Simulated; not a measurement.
**ScCuO2: forces, levels, charges and fields**

One self-consistent run on ScCuO2 (a database entry, slightly rescaled), nothing relaxed, to see its forces and stress, its levels, and how its atoms share the electrons.

The COD cell was measured well above room temperature, so it is larger than a cold one.

Computed, not measured: unnamed code, DFT, r2SCAN, no spin polarisation, plane waves, PAW.

### Step 1. The structure

The structure is hexagonal, space group P6_3/mmc (No. 194). The conventional cell has a = 3.195 Å, b = 3.195 Å, c = 11.290 Å, α = 90.00°, β = 90.00°, γ = 120.00°. Around Cu (site symmetry -6m2) lie 2 O at 1.81 Å. Around Sc (site symmetry -3m) lie 6 O at 2.10 Å. O (site symmetry 3m) has 1 Cu at 1.81 Å and 3 Sc at 2.10 Å as nearest neighbours.

Structure file:

```
Cu Sc O
1.0
     3.19535    0.00000    0.00000
    -1.59768    2.76726    0.00000
     0.00000    0.00000   11.29028
Cu Sc O
2 2 4
Cartesian
  -0.0002 1.8449 2.8226
  1.5975 0.9223 8.4677
  0.0000 0.0000 0.0000
  0.0000 0.0000 5.6451
  -0.0002 1.8449 1.0134
  1.5975 0.9223 6.6586
  -0.0002 1.8449 4.6317
  1.5977 0.9226 10.2769
```

The run starts from a saved solution of this cell (checkpoint.read), perhaps found on another mesh.

### Step 2. The run

Input file input.yaml:

```yaml
crystal:
  lattice:
    - [3.19535311, 0.0, 0.0]
    - [-1.59767655, 2.76725588, 0.0]
    - [0.0, 0.0, 11.2902806]
  atoms:
    - { symbol: Cu, position: [0.3333, 0.6667, 0.25] }
    - { symbol: Cu, position: [0.6666, 0.3333, 0.75] }
    - { symbol: Sc, position: [0.0, 0.0, 0.0] }
    - { symbol: Sc, position: [0.0, 0.0, 0.5] }
    - { symbol: O, position: [0.3333, 0.6667, 0.08976] }
    - { symbol: O, position: [0.6666, 0.3333, 0.58976] }
    - { symbol: O, position: [0.3333, 0.6667, 0.41024] }
    - { symbol: O, position: [0.6667, 0.3334, 0.91024] }
  symmetry: { tolerance: 0.0003 }
kpoints:
  mp_grid: { grid: [9, 9, 3], shift: [0, 0, 0] }
  band_path:
    path:
      - [0.0, 0.0, 0.0]
      - [0.50000007, -1.0e-07, 0.0]
      - [0.33333338, 0.33333319, 0.0]
      - [0.0, 0.0, 0.0]
      - [0.0, 0.0, 0.5]
      - [0.50000007, -1.0e-07, 0.5]
      - [0.33333338, 0.33333319, 0.5]
      - [0.0, 0.0, 0.5]
      - [0.50000007, -1.0e-07, 0.5]
      - [0.50000007, -1.0e-07, 0.0]
      - [0.33333338, 0.33333319, 0.5]
    npoints: 6
magnetization:
  spin_polarized: false
scf:
  occupations: { method: fermi_dirac, width: 0.0463 }
  lower_state_search: "off"
  max_iter: 200
hamiltonian:
  pseudopotentials: { kind: paw }
  xc: r2scan
basis:
  ecutwfc: 500
  fft_grid_basis: typed
output:
  forces: true
  stress: true
  eigenvalues: true
  bader: true
  populations: true
  elf: true
  write_potential: true
  volumetric_format: npy
  dos:
    e_range: [-12, 8]
    de: 0.05
    projected: { site_lists: { Cu: [Cu], O: [O], Sc: [Sc] } }
checkpoint:
  read: saved_state
```

Log:

```text
Warning: the atoms were moved onto the symmetric positions of the space group found under crystal.symmetry.tolerance 3.0e-4 (fractional; no operation is sought that the atoms, as they stand in a round, miss by more than twice it, and no atom is moved by as much as it), and the run uses the moved positions. Before a round's move an operation carried an atom to 3.59e-4 Å from where it should land, the largest such distance. Atom 0 (counting from 0) moved farthest, by 1.84e-4 Å; the longest move in fractions of the cell, of whichever atom, is 0.24 of the tolerance, in 1 round. To run the atoms as typed, lower crystal.symmetry.tolerance until the operations that they miss are no longer found, or set crystal.symmetry.detect: false (a key that needs symmetry detection or time reversal refuses this as the deck is read). The positions used, in the order of the run's atom list: position: [0.33333333333333337, 0.6666666666666666, 0.25]; position: [0.6666666666666667, 0.33333333333333337, 0.75]; position: [2.6020852139652106e-17, 5.204170427930421e-18, 0.0]; position: [2.6020852139652106e-17, 5.204170427930421e-18, 0.5]; position: [0.33333333333333337, 0.6666666666666666, 0.08976]; position: [0.6666666666666667, 0.33333333333333337, 0.58976]; position: [0.33333333333333337, 0.6666666666666666, 0.41024]; position: [0.6666666666666667, 0.33333333333333337, 0.91024]; The lattice was moved too: crystal.lattice misses the space group found at crystal.symmetry.tolerance 3.0e-4 in a digit that the deck types, which is why this is a warning: making the lattice exact moves one of its numbers by a whole unit of that number's last typed decimal, or more. The operation that it misses by the most changes a squared length by the fraction 6.82e-7. The run uses the lattice that is a stretch of the typed one, with no rotation, onto the one that keeps every operation to a double's rounding (on a very oblique basis the stretch itself rounds by more); the deck's lattice vector that moved farthest moved by 6.28e-7 Å. To run the lattice as typed, set crystal.symmetry.tolerance under 3.61e-9, the least fraction by which an operation that the lattice misses changes a squared length (the same key also sets how far an atom may lie from its image, so lowering it can lose operations that the atoms keep only within it), or set crystal.symmetry.detect: false, as for the atoms. crystal.lattice made exact, in Å and degrees: [[3.1953524822346364, -2.8867513709202515e-9, 0.0], [-1.5976762386173184, 2.767256425104235, 0.0], [0.0, 0.0, 11.2902806]]. Pasted over the deck's crystal.lattice, beside positions in fractional coordinates, it runs the same cell (given as lengths and angles, that cell in the form's own orientation, a rigid turn of the misfit's size from the one run here, for which a checkpoint.post_process_only pass over this run's state can be refused: where this run relaxes nothing, give such a pass this deck's own crystal.lattice, as typed; behind a relaxation, as crystal.lattice, the state's own cell, identity.cell in its checkpoint.json), and a matrix so pasted ends this notice, except on a very skew basis of the lattice, where the rounding of the pasted numbers themselves can read as a misfit: the cell is then moved again, and that move is told again. The lattice as run is in this notice's lattice.as_run_ang field (Run.prep()["deck_notices"] in Python, the deck_notice line of an events file, deck_notices of dft run --dry-run=json, or deck_notices in record.json in the deck's checkpoint.write directory).
Warning: RAYON_NUM_THREADS=1 ignored (pool sized by the plan → 1); use --threads N
Engine: dft, x86_64-unknown-linux-gnu
Pseudopotentials: kind: paw
Pseudopotential: Cu, paw, valence charge 19, recommended cutoff 500 eV (meta_gga), Cu.paw
Pseudopotential: Sc, paw, valence charge 11, recommended cutoff 500 eV (meta_gga), Sc.paw
Pseudopotential: O, paw, valence charge 6, recommended cutoff 500 eV (meta_gga), O.paw
Functional definition: r2SCAN
  parameter k0 = 0.174
  parameter k1 = 0.065
  parameter a1 = 4.9479
  exchange = r2scan_x(k0 = k0, k1 = k1, a1 = a1)
  correlation = r2scan_c
Crystal: 8 atoms, lattice volume = 99.833 Å³
Basis set: ecut = 500 eV, 2519 PW (Γ), exchange–correlation on 96×96×360 points (64 copies of the dense FFT grid, shifted against one another)
Bands: 51, of which v1, the nominal top of the filled ones, is band 42 counted from 1 (41 counted from 0)
Symmetry: 24 space group operations
Space group: P63/mmc (ITA 194), of the structure as read, at distance tolerance 1.4e-3 Å
k-points: 24 of 243
Non-local potential: Cu, projectors of the file, l = 0: 3, l = 1: 2, l = 2: 3, l = 3: 1
Non-local potential: Sc, projectors of the file, l = 0: 3, l = 1: 2, l = 2: 3, l = 3: 1
Non-local potential: O, projectors of the file, l = 0: 2, l = 1: 2, l = 2: 1
PAW form: soft (Blöchl's): semilocal exchange-correlation on the pseudo side does not see the compensation charge
PAW frozen core: Cu, regenerated for the run's functional (the file was generated under x = pbe(κ = 0.804, μ = 0.2195149727645171), c = pbe(β = 0.06672455060314922))
PAW frozen core: Sc, regenerated for the run's functional (the file was generated under x = pbe(κ = 0.804, μ = 0.2195149727645171), c = pbe(β = 0.06672455060314922))
PAW frozen core: O, regenerated for the run's functional (the file was generated under x = pbe(κ = 0.804, μ = 0.2195149727645171), c = pbe(β = 0.06672455060314922))
PAW one-centre angular grid: Cu, 590 points (default); XC on 160 Gauss nodes
PAW one-centre angular grid: Sc, 590 points (default); XC on 160 Gauss nodes
PAW one-centre angular grid: O, 302 points (default); XC on 160 Gauss nodes
Initial density: read from a saved state, or passed on in memory by an earlier SCF of this step, an earlier step, the calling program or the single point that the run made first
Initial wavefunctions: pseudopotential atomic-orbital guess
Functional: x = r2scan, c = r2scan; τ floored in thin density (d = 2e-4 eV/Å³)
iter 1 solved again at ethr=1.83e-7 eV; its pass at ethr=3.10e-3 eV (dr2=1.53e-4 eV) is discarded
SCF iter   1: F=-19828.346776 eV  HF=-19828.341385 eV  |F-HF|=5.39e-3  |Δ(HF+E_count)|=         —  Δρ=9.29e-4  dr2=1.41e-4  dr2_τ=2.46e-3  ethr=1.83e-7  ⟨swp⟩=3.0  Hψ=7280  notcnv=0
preconditioner: auto → Resta (q_TF=auto, 2.651 Å⁻¹)  ε∞=5.4  [insulator: Δε(μ)=2.629 eV  Ē_g=14.100 eV  σ=0.046 eV  W_gap=1.00  n_scr=38 (ndim 8)  ℏωp=29.7 eV  f_vac=0.015  D(μ)=0.00/eV (n_scr^D=0)  ε∞_Penn≈5.4]
SCF iter   2: F=-19828.346954 eV  HF=-19828.346724 eV  |F-HF|=2.30e-4  |Δ(HF+E_count)|=   5.34e-3  Δρ=5.23e-4  dr2=6.24e-5  dr2_τ=8.20e-5  ethr=1.68e-7  ⟨swp⟩=2.0  Hψ=2531  notcnv=0
SCF iter   3: F=-19828.346945 eV  HF=-19828.346942 eV  |F-HF|=2.91e-6  |Δ(HF+E_count)|=   2.18e-4  Δρ=3.24e-4  dr2=4.43e-5  dr2_τ=1.45e-5  ethr=7.42e-8  ⟨swp⟩=2.0  Hψ=2184  notcnv=0
SCF iter   4: F=-19828.346984 eV  HF=-19828.346982 eV  |F-HF|=1.98e-6  |Δ(HF+E_count)|=   4.00e-5  Δρ=4.96e-5  dr2=1.42e-6  dr2_τ=4.13e-7  ethr=5.27e-8  ⟨swp⟩=2.0  Hψ=2002  notcnv=0
SCF iter   5: F=-19828.346985 eV  HF=-19828.346985 eV  |F-HF|=3.03e-8  |Δ(HF+E_count)|=   2.37e-6  Δρ=2.64e-5  dr2=5.00e-7  dr2_τ=1.21e-7  ethr=1.69e-9  ⟨swp⟩=2.0  Hψ=1848  notcnv=0
SCF iter   6: F=-19828.346985 eV  HF=-19828.346985 eV  |F-HF|=1.33e-7  |Δ(HF+E_count)|=   8.45e-8  Δρ=1.03e-5  dr2=4.89e-8  dr2_τ=3.49e-8  ethr=1.19e-10  ⟨swp⟩=6.0  Hψ=7788  notcnv=0
SCF 1 converged in 6 iterations: F = -19828.346985 eV  dr2 = 4.89e-8
NSCF: frozen V_eff on 61 k-points
SCF converged after 6 iterations
Free energy (F): -19828.346985 eV
Harris-Foulkes:  -19828.346985 eV  (|F-HF|=1.33e-7)
Internal energy: -19828.346985 eV  (E = F + TS)
E sigma→0 (E₀):  -19828.346985 eV
Fermi energy:    11.026221 eV
--- Per-component energies (eV) ---
  E_band       = -1326.403054
  E_kinetic    = 1835.499970
  E_local      = -13132.558426  (includes V_loc(G=0)·N_el)
  E_nonlocal   = 1145.685230
  E_hartree    = 5551.332810
  E_xc         = -664.656584
  E_vxc        = -959.007214  (∫ρ·V_xc dr)
  E_paw        = -5929.617898  (= ΣΔE_a)
  E_vpaw       = -1382.163512  (= ΣTr[D̂ρ^β])
  E_aug_tail   = 0.004028  (compensation charges beyond the density's cutoff)
  E_vtau       = 63.471819  (kinetic-family band-sum trace: ∫τ·v_τ [+ j·A + Jᵃ·Aᵃ] dr)
  E_ewald      = -8632.829151
  E_core_change = -1.206963  (= ΣΔE_core)
  E_smearing   = -0.000000  (= −TS)
  E_closure    = -0.000000  (closes the sum)
  Σ components = -19828.346985   (vs F -19828.346985, Δ=0.00e0)
--- Forces (eV/Å), atoms counted from 1 ---
  atom   1  Cu    -0.00000000    -0.00000000     0.00000000
  atom   2  Cu    -0.00000000     0.00000000     0.00000000
  atom   3  Sc     0.00000000    -0.00000000    -0.00000000
  atom   4  Sc    -0.00000000     0.00000000     0.00000000
  atom   5  O      0.00000000    -0.00000000    -0.03699062
  atom   6  O     -0.00000000     0.00000000    -0.03699062
  atom   7  O      0.00000000    -0.00000000     0.03699062
  atom   8  O     -0.00000000     0.00000000     0.03699062
  max |Σ_I F_I| component: 1.16e-17 eV/Å
--- Stress (GPa, compression-positive) ---
        2.529534      -0.000000       0.000000
        0.000000       2.529534       0.000000
        0.000000       0.000000       3.759408
  P = ⅓ Tr σ = 2.9395 GPa (29.395 kbar)
--- Band table (eV; the first three rows and the last of 24) ---
  k-point 0: bands = ["-105.3954", "-105.3954", "-61.4118", "-61.4118", "-61.1542", "-61.1542", "-61.1542", "-61.1542", "-41.0904", "-41.0903", "-18.9408", "-18.9376", "-18.5245", "-18.5245", "-18.5245", "-18.5245", "-10.3384", "-10.1545", "-9.2303", "-8.9971", "2.7081", "3.9965", "4.4756", "4.8368", "4.8368", "5.0920", "5.0920", "6.2259", "6.4628", "6.4628", "6.7770", "6.8508", "7.2308", "7.2308", "8.2444", "8.2444", "8.2489", "8.2489", "8.6301", "8.6301", "9.2883", "9.2883", "12.5983", "13.3943", "13.3943", "13.4081", "13.4081", "13.9266", "14.0835", "14.3522", "16.2302"]
  k-point 1: bands = ["-105.3954", "-105.3954", "-61.4118", "-61.4118", "-61.1542", "-61.1542", "-61.1542", "-61.1542", "-41.0904", "-41.0903", "-18.9400", "-18.9384", "-18.5245", "-18.5245", "-18.5245", "-18.5245", "-10.2986", "-10.2079", "-9.1647", "-9.0493", "2.8957", "3.4172", "4.8893", "4.8893", "5.0142", "5.0142", "5.1554", "5.9046", "6.6388", "6.6388", "6.7992", "6.8344", "7.0092", "7.0092", "8.2455", "8.2455", "8.2478", "8.2478", "8.8344", "8.8344", "9.1525", "9.1525", "12.9166", "13.3983", "13.3983", "13.4051", "13.4051", "13.6282", "14.0256", "14.2371", "16.5114"]
  k-point 2: bands = ["-105.3953", "-105.3953", "-61.4118", "-61.4118", "-61.1547", "-61.1547", "-61.1544", "-61.1544", "-41.0825", "-41.0824", "-18.9177", "-18.9147", "-18.6126", "-18.6123", "-18.5379", "-18.5379", "-10.2111", "-10.0256", "-9.2845", "-9.0566", "2.8447", "4.0938", "4.1250", "4.6422", "4.9011", "5.1691", "5.5316", "6.1551", "6.3796", "6.4389", "6.4411", "7.0532", "7.1023", "7.3470", "8.2236", "8.2270", "8.2984", "8.3003", "8.6457", "8.6567", "9.1783", "9.2379", "12.7543", "13.2054", "13.3688", "13.5673", "13.5895", "13.9936", "13.9965", "14.3400", "16.1194"]
  k-point 23: bands = ["-105.3951", "-105.3951", "-61.4114", "-61.4114", "-61.1574", "-61.1574", "-61.1573", "-61.1573", "-41.0140", "-41.0140", "-18.9866", "-18.9866", "-18.9854", "-18.9854", "-18.7085", "-18.7084", "-9.4474", "-9.4474", "-9.2521", "-9.2521", "3.9882", "3.9882", "4.6654", "4.6654", "4.8314", "4.9155", "4.9155", "4.9665", "5.7386", "5.7386", "5.9119", "6.1661", "8.3028", "8.3273", "8.3273", "8.3291", "8.7216", "8.7216", "8.8901", "9.0854", "9.6722", "9.6722", "12.9766", "13.2565", "14.0993", "14.0993", "14.1644", "14.1644", "15.0413", "15.0413", "15.4391"]
--- Löwdin populations: 8 sites ---
  site symbol       q [e]
     0     Cu     18.3833
     1     Cu     18.3833
     2     Sc      9.8049
     3     Sc      9.8049
     4      O      6.8372
     5      O      6.8372
     6      O      6.8372
     7      O      6.8372
  spilling = 0.003271 (of n_electrons = 84.000000)
--- Bader charges: 8 sites ---
  site symbol  charge [e]  shift [e]
     0     Cu      0.5836     0.0059
     1     Cu      0.5836     0.0059
     2     Sc      2.0893     0.0009
     3     Sc      2.0893     0.0009
     4      O     -1.3364     0.0034
     5      O     -1.3364     0.0034
     6      O     -1.3364     0.0034
     7      O     -1.3364     0.0034
  estimated error of the sums over rays = 3.7e-4 e
```

Wall time 2 min (1 thread, shared host); peak memory 0.73 GiB.

### Step 3. How far from equilibrium

The largest force is 0.037 eV/Å.

Principal stresses (compression positive): 2.53, 2.53, 3.76 GPa; their mean, the pressure, is 2.94 GPa.

### Step 4. Bands along the path

From bands.tsv, levels at the corners of the path, in eV from the valence-band top on the mesh:

```
point  band 40  band 41  band 42  band 43  band 44  band 45
    Γ    -1.04    -0.38    -0.38     2.93     3.72     3.72
    M    -0.64    -0.18     0.00     2.57     3.29     3.74
    K    -0.50    -0.01    -0.01     3.19     3.77     4.42
    Γ    -1.04    -0.38    -0.38     2.93     3.72     3.72
    A    -0.67    -0.67    -0.67     3.58     3.58     3.73
    L    -0.75    -0.05    -0.05     2.84     2.84     4.00
    H    -0.68     0.00     0.00     3.43     3.43     4.43
    A    -0.67    -0.67    -0.67     3.58     3.58     3.73
    L    -0.75    -0.05    -0.05     2.84     2.84     4.00
    M    -0.64    -0.18     0.00     2.57     3.29     3.74
    H    -0.68     0.00     0.00     3.43     3.43     4.43
```

The same bands between the corners:

```
distance (1/Å)  band 42  band 43
          0.00    -0.38     2.93
          0.38    -0.48     3.24
          0.76    -0.61     2.74
          1.14     0.00     2.57
          1.35     0.00     2.73
          1.57    -0.01     3.06
          1.79    -0.01     3.19
          2.23    -0.36     3.15
          2.66    -0.53     3.29
          3.10    -0.38     2.93
          3.19    -0.42     3.01
          3.29    -0.52     3.24
          3.38    -0.67     3.58
          3.76    -0.72     3.34
          4.14    -0.73     3.04
          4.52    -0.05     2.84
          4.73    -0.04     2.99
          4.95    -0.02     3.31
          5.17     0.00     3.43
          5.61    -0.41     3.36
          6.04    -0.74     3.34
          6.48    -0.67     3.58
          6.86    -0.72     3.34
          7.24    -0.73     3.04
          7.62    -0.05     2.84
          7.71    -0.02     2.70
          7.80     0.00     2.61
          7.89     0.00     2.57
          8.13     0.00     2.76
          8.37    -0.01     3.18
          8.61     0.00     3.43
```

### Step 5. States by energy

States per cell by energy window, from dos.tsv and pdos.tsv (tetrahedra; eV from the Fermi level):

```
from    to  total   Cu d   O p  Sc d
-9.0  -8.0   0.10   0.01  0.07  0.01
-8.0  -7.0   3.87   0.46  2.66  0.40
-7.0  -6.0   5.79   0.50  4.31  0.65
-6.0  -5.0   8.44   0.93  6.37  0.83
-5.0  -4.0   5.82   0.74  4.64  0.19
-4.0  -3.0   2.98   2.31  0.27  0.05
-3.0  -2.0  13.10  11.40  1.13  0.25
-2.0  -1.0   3.93   2.81  0.69  0.09
-1.0   0.0   0.00   0.00  0.00  0.00
 0.0   1.0   0.00   0.00  0.00  0.00
 1.0   2.0   2.52   0.17  0.19  1.30
 2.0   3.0   6.87   0.28  0.67  4.53
```

On the mesh the valence top lies at -1.35 eV and the conduction bottom at 1.27 eV on this scale.

### Step 6. How the electrons are shared

Gathered by element (positive charge: electrons given up): Löwdin charges also hold the electrons that the projection spills.

```
element  atoms  Bader charge (e)  Bader volume (Å³)  Löwdin charge (e)
     Cu      2             +0.58               16.0              +0.62
     Sc      2             +2.09                8.3              +1.20
      O      4             -1.34               12.8              -0.84
```

The Löwdin projection spills 0.3 % of the electrons and depends on the orbitals chosen; where it disagrees with Bader's partition, neither is an observable.

### Step 7. Fields in real space

Maps in the plane spanned by a and b at height 0.750 along c (axes of the input's cell), one cell: a runs left to right (10 points from zero), b bottom to top (10 points), 120° apart. Near the nuclei they are pseudo-fields.

Valence density. Values in e/Å³, 10 rows by 10 columns:
```
 0.07  0.08  0.09  0.12  0.15  0.15  0.12  0.09  0.08  0.07
 0.11  0.09  0.08  0.08  0.08  0.08  0.08  0.09  0.11  0.12
 0.21  0.12  0.08  0.06  0.06  0.08  0.12  0.21  0.29  0.29
 0.36  0.15  0.08  0.06  0.08  0.15  0.36  1.00  1.56  1.00
 0.47  0.15  0.08  0.08  0.15  0.47  2.57  9.02  9.02  2.57
 0.36  0.12  0.08  0.12  0.36  2.57 20.10 50.40 20.00  2.56
 0.21  0.09  0.09  0.21  1.00  9.02 50.40 50.40  9.01  1.00
 0.11  0.08  0.11  0.29  1.56  9.02 20.00  9.01  1.56  0.29
 0.07  0.07  0.12  0.29  1.00  2.57  2.56  1.00  0.29  0.12
 0.06  0.07  0.11  0.21  0.36  0.47  0.36  0.21  0.11  0.07
```

ELF. Ten even steps from '0' (0.09) to '9' (0.86):
```
0000110000
1000000011
1000000111
1100011111
1100111331
1000116961
1001139931
1011136311
0011111111
0011111110
```

Atoms within 0.2 Å of the plane, in fractions of a and b: Cu at (0.67, 0.33).

Scans along the contacts give these minima of the density:

```
contact  length (Å)  minimum at (fraction)  density (e/Å³)   ELF
 Cu1–O5       1.809   deep in a PAW sphere               –     –
 Sc3–O5       2.105                   0.50           0.495  0.15
```

```
fraction  Cu1–O5  Sc3–O5
     0.2    20.4    5.63
     0.3    5.67    2.82
     0.4    1.59   0.947
     0.5   0.886   0.495
     0.6     1.3   0.768
     0.7    2.63    1.79
     0.8    4.86    4.27
```

(Smooth valence density in e/Å³ at fractions of each contact.)

### Step 8. What came out

```
           quantity                          value
      largest force                0.037 eV/Å on O
           pressure                        2.9 GPa
gap (mesh and path)                2.57 eV, direct
      Bader charges  Cu +0.58, Sc +2.09, O -1.34 e
```

**Reading.** The levels show a gap of 2.57 eV, direct at the points sampled; within 0.7 eV of the edges the states project mainly on Cu d (72 %) and O p (17 %) below and Sc d (52 %) and Cu s (14 %) above. A semilocal functional usually gives too small a gap. The atoms are nearly at rest. The pressure of 2.9 GPa says the cell is too small, and unequal principal stresses would change its shape. Sc loses most charge (+2.09 e on average) and O gains most (-1.34 e).
